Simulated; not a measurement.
# LaP: from pressures at one cell to lattice constants

```cif
data_structure
_symmetry_space_group_name_H-M 'Fm-3m'
_symmetry_Int_Tables_number 225
_cell_length_a 6.0250
_cell_length_b 6.0250
_cell_length_c 6.0250
_cell_angle_alpha 90.000
_cell_angle_beta 90.000
_cell_angle_gamma 90.000
_cell_volume 218.71
loop_
_atom_site_label
_atom_site_type_symbol
_atom_site_symmetry_multiplicity
_atom_site_Wyckoff_symbol
_atom_site_fract_x
_atom_site_fract_y
_atom_site_fract_z
_atom_site_occupancy
La1 La 4 a 0.00000 0.00000 0.00000 1
P1 P 4 b 0.50000 0.00000 0.00000 1
```

The runs use the primitive cell with vectors (0.000, 3.013, 3.013), (3.013, 0.000, 3.013), (3.013, 3.013, 0.000) Å, to which the k mesh refers.

The cell is COD entry 1538844, as deposited and not checked against the literature; nothing was relaxed.

Spin–orbit coupling is left out, though it moves levels of the heavy atoms by tenths of an eV or more.

All-electron LAPW, scalar-relativistic.

Settings: a Γ-centred 10×10×10 k mesh, Fermi–Dirac smearing of 0.03 eV, basis error target 1 meV/atom, no spin polarisation.

With PBE, a Birch–Murnaghan fit over five volumes gives V0 = 27.73 Å³/atom, B0 = 72.1 GPa and B0′ = 3.78. At the listed cell (27.34 Å³/atom) the functionals give these pressures:

| functional | P (GPa) |
| --- | --- |
| PBE | 1.05 |
| LDA | -3.21 |
| PBEsol | -1.70 |
| r²SCAN | 1.85 |

Task: Taking the stiffness at this cell, B = B0 + B0′P = 76.1 GPa, to hold for all functionals, estimate each one's zero-pressure volume for this shape.

Result: Murnaghan's form from the cell, V0 = V (1 − B0′P/B)^(−1/B0′), gives LDA 26.29, PBEsol 26.76, r²SCAN 28.05 Å³/atom, against 27.73 for PBE; in length, LDA -1.8 %, PBEsol -1.2 %, r²SCAN +0.4 % from PBE. Each functional's own stiffness differs, by 20 to 30 % at times, and the shifts of volume are uncertain by as much.

Task: A second r²SCAN run at V/V(cell) = 1.04 gives -1.17 GPa. Use both r²SCAN points to improve its estimate.

Result: The mean modulus over that step is −ΔP/Δln V = 77 GPa. A Murnaghan curve with the same B0′ through both points has B0 = 76 GPa and V0 = 27.98 Å³/atom, which replaces the first estimate of 28.05.

Cost: 9 timed runs behind this (inputs of 2 atoms) needed 8.3 to 19 s of wall time each (median 10 s), on one thread of Arm Neoverse V1 or Intel Xeon Platinum 8259CL (Skylake/Cascade Lake). Launch command: `dft run input.yaml --threads 1 --pin off --max-ram 2048MiB --backend cpu --events-out ev --progress --plain --runs-dir out`. The hosts were shared with other jobs. The program was a development build.
